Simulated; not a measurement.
Input file:

```yaml
crystal:
  lattice:
    - [0.0, 2.444848849, 2.444848849]
    - [2.444848849, 0.0, 2.444848849]
    - [2.444848849, 2.444848849, 0.0]
  atoms:
    - { symbol: Ag, position: [0.0, 0.0, 0.0] }
    - { symbol: O, position: [0.75, 0.75, 0.75] }
basis:
  ecutwfc: 420
kpoints:
  mp_grid: { grid: [14, 14, 14] }
hamiltonian:
  xc: pbe
scf:
  occupations: { method: gaussian, width: 0.1 }
output:
  forces: true
  stress: true
  eigenvalues: true
```

It can be run as
```bash
dft run input.yaml --threads 1 --pin off --backend cpu --events-out ev --progress --plain --runs-dir out  # memory cap (--max-ram) not shown
```

The calculation used an electronic-structure code, DFT PBE, scalar-relativistic, plane waves, PAW.

Abridged output:

```
Pseudopotentials: kind: paw
Pseudopotential: Ag, paw, valence charge 19, recommended cutoff 420 eV (normal)
Pseudopotential: O, paw, valence charge 6, recommended cutoff 420 eV (normal)
Functional definition: PBE
Crystal: 2 atoms, lattice volume = 29.227 Å³
Basis set: ecut = 420 eV, 537 PW (Γ), exchange–correlation on 48×48×48 points (8 copies of the dense FFT grid, shifted against one another)
Bands: 17, of which v1, the nominal top of the filled ones, is band 13 counted from 1 (12 counted from 0)
Symmetry: 24 space group operations
Space group: F-43m (ITA 216), of the structure as read, at distance tolerance 3.1e-5 Å
k-points: 104 of 2744 (time reversal used)
Initial density: superposition of atomic densities (neutral atoms: chi_scale 0, normalization atom), corrected by the library's trained network
Initial wavefunctions: pseudopotential atomic-orbital guess
Functional: x = pbe(κ = 0.804, μ = 0.21951497), c = pbe(β = 0.06672455)
SCF iter   1: F=—  HF=-8154.993691 eV  |F-HF|=—  |Δ(HF+E_count)|=         —  Δρ=1.40e-3  dr2=2.84e-4  ethr=1.77e-3  ⟨swp⟩=5.0  Hψ=7698  notcnv=0
SCF iter   2: F=—  HF=-8154.995126 eV  |F-HF|=—  |Δ(HF+E_count)|=   1.43e-3  Δρ=2.58e-4  dr2=1.13e-5  ethr=1.14e-6  ⟨swp⟩=2.8  Hψ=4544  notcnv=0
SCF iter   3: F=—  HF=-8154.995240 eV  |F-HF|=—  |Δ(HF+E_count)|=   1.14e-4  Δρ=1.26e-4  dr2=3.96e-6  ethr=4.51e-8  ⟨swp⟩=2.0  Hψ=2608  notcnv=0
SCF iter   4: F=—  HF=-8154.995239 eV  |F-HF|=—  |Δ(HF+E_count)|=   4.88e-7  Δρ=6.62e-5  dr2=1.32e-6  ethr=1.58e-8  ⟨swp⟩=2.9  Hψ=3060  notcnv=0
SCF iter   5: F=—  HF=-8154.995239 eV  |F-HF|=—  |Δ(HF+E_count)|=   1.03e-7  Δρ=4.23e-5  dr2=5.44e-7  ethr=5.26e-9  ⟨swp⟩=2.0  Hψ=2617  notcnv=0
SCF iter   6: F=-8154.995239 eV  HF=-8154.995239 eV  |F-HF|=6.59e-9  |Δ(HF+E_count)|=   1.38e-7  Δρ=8.44e-6  dr2=2.36e-8  ethr=4.00e-10  ⟨swp⟩=3.2  Hψ=6941  notcnv=0
SCF 1 converged in 6 iterations: F = -8154.995239 eV  dr2 = 2.36e-8
SCF converged after 6 iterations
Free energy (F): -8154.995239 eV
Harris-Foulkes:  -8154.995239 eV  (|F-HF|=6.59e-9)
Internal energy: -8154.983936 eV  (E = F + TS)
E sigma→0 (E₀):  -8154.989588 eV
Entropy (-TS):   -0.011303 eV (-5.652 meV/atom)
Fermi energy:    10.410996 eV
--- Per-component energies (eV) ---
  E_band       = -333.046608
  E_kinetic    = 698.899538
  E_local      = -3047.231861  (includes V_loc(G=0)·N_el)
  E_nonlocal   = 130.114577
  E_hartree    = 1328.529548
  E_xc         = -256.750897
  E_vxc        = -326.516371  (∫ρ·V_xc dr)
  E_paw        = -4059.188700  (= ΣΔE_a)
  E_vpaw       = -445.376161  (= ΣTr[D̂ρ^β])
  E_aug_tail   = 0.002627  (compensation charges beyond the density's cutoff)
  E_ewald      = -2949.358769
  E_smearing   = -0.011303  (= −TS)
--- Forces (eV/Å), atoms counted from 1 ---
  atom   1  Ag     0.00000000     0.00000000     0.00000000
  atom   2  O      0.00000000     0.00000000     0.00000000
--- Stress (GPa, compression-positive) ---
       10.780938       0.000000       0.000000
        0.000000      10.780938       0.000000
        0.000000       0.000000      10.780938
  P = ⅓ Tr σ = 10.7809 GPa (107.809 kbar)
--- Band table (eV; the first three rows and the last of 104) ---
  k-point 0: bands = ["-80.5550", "-44.0370", "-44.0370", "-44.0370", "-7.7163", "4.7137", "4.7137", "4.7137", "7.2996", "7.2996", "10.7603", "11.2615", "11.2615", "11.2615", "24.3886", "24.3886", "24.3886"]
  k-point 1: bands = ["-80.5549", "-44.0380", "-44.0372", "-44.0372", "-7.6997", "4.6994", "4.7372", "4.7372", "7.2926", "7.2926", "10.6597", "11.2300", "11.2300", "11.4166", "23.7981", "24.4315", "24.4315"]
  k-point 2: bands = ["-80.5548", "-44.0408", "-44.0376", "-44.0376", "-7.6533", "4.6807", "4.8019", "4.8019", "7.2795", "7.2795", "10.3330", "11.1367", "11.1367", "11.8922", "22.5322", "24.5257", "24.5257"]
  k-point 103: bands = ["-80.5536", "-44.0527", "-44.0487", "-44.0447", "-7.2916", "4.9058", "5.8558", "5.9446", "7.2737", "7.8020", "8.0253", "8.2472", "9.7539", "17.9700", "19.3329", "20.6215", "21.3362"]
```

The run converged.

Spin polarisation was left out, and a magnetic state may lie lower.

Cost: the PBE single point behind this (2 atoms in its input) took 4.9 s (wall time) on one thread (processor not recorded). The program was a development build.
